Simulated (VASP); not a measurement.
Wanted: the native input for a VASP 6.6.1 run.

```
Task                   : relaxation of cell and atoms
Functional             : PBEsol
Potentials or basis    : VASP PAW PBE potentials, release 64 (Si, O)
Cutoff                 : 600 eV
k mesh                 : 6 × 6 × 5
Occupations            : gaussian, width 0.03 eV
Spin                   : no spin polarisation
Further INCAR settings : ALGO = Normal; EDIFF = 1e-06; IBRION = 2; EDIFFG = -0.01; NSW = 90; ISIF = 3
```

The structure of SiO2 (Quartz) lies in POSCAR:

```
SiO2
1.0
    4.9158000000      0.0000000000      0.0000000000
   -2.4579000000      4.2572076799      0.0000000000
    0.0000000000      0.0000000000      5.4091000000
Si O
3 6
Direct
    0.5303000000      0.0000000000      0.3333333333
    0.0000000000      0.5303000000      0.6666666667
    0.4697000000      0.4697000000      0.0000000000
    0.1462000000      0.4142000000      0.8810000000
    0.5858000000      0.7320000000      0.2143333333
    0.2680000000      0.8538000000      0.5476666667
    0.4142000000      0.1462000000      0.1190000000
    0.7320000000      0.5858000000      0.7856666667
    0.8538000000      0.2680000000      0.4523333333
```

One way to write it, as run:

INCAR

```
PREC = Accurate ; ENCUT = 600
EDIFF = 1E-6 ; ISMEAR = 0
SIGMA = 0.03 ; LREAL = F
LASPH = T ; NELM = 80
ALGO = Normal ; ISIF = 3
LWAVE = F ; LCHARG = F
GGA = PS ; IBRION = 2
NSW = 90 ; EDIFFG = -0.01
KPAR = 4
```

KPOINTS

```
regular mesh
0
Gamma
  6 6 5
```

Potentials or basis: VASP PAW PBE potentials, release 64 (Si, O).

Launch:

```bash
$ cat potpaw_PBE.64/Si/POTCAR potpaw_PBE.64/O/POTCAR > POTCAR
$ mpirun -np 4 vasp_std > vasp.out
```

Results of the run:

```
Relaxed volume                         : 12.83 Å³/atom
Relaxed cell                           : a = 4.949 Å, b = 4.949 Å, c = 5.445 Å, α = 90.00°, β = 90.00°, γ = 120.00°
Space group after relaxing (to 0.05 Å) : P3_121 (No. 152)
Energy gained by relaxing              : 4.3 meV/atom
Ionic steps                            : 7
Pressure after relaxing                : 0.0 GPa
Largest force after relaxing           : 0.008 eV/Å
Band gap on the k mesh                 : 5.71 eV, indirect (least direct gap 6.02 eV)
```

Caveat: the PAW data sets were made with another functional, which shifts forces and pressure a little; an odd mesh through Γ misses points on the zone boundary, where band edges often lie.

Run time: 67 s on 4 MPI ranks on Intel(R) Xeon(R) Platinum 8559C (Emerald Rapids), on a shared host, peak memory 0.31 GiB a rank.
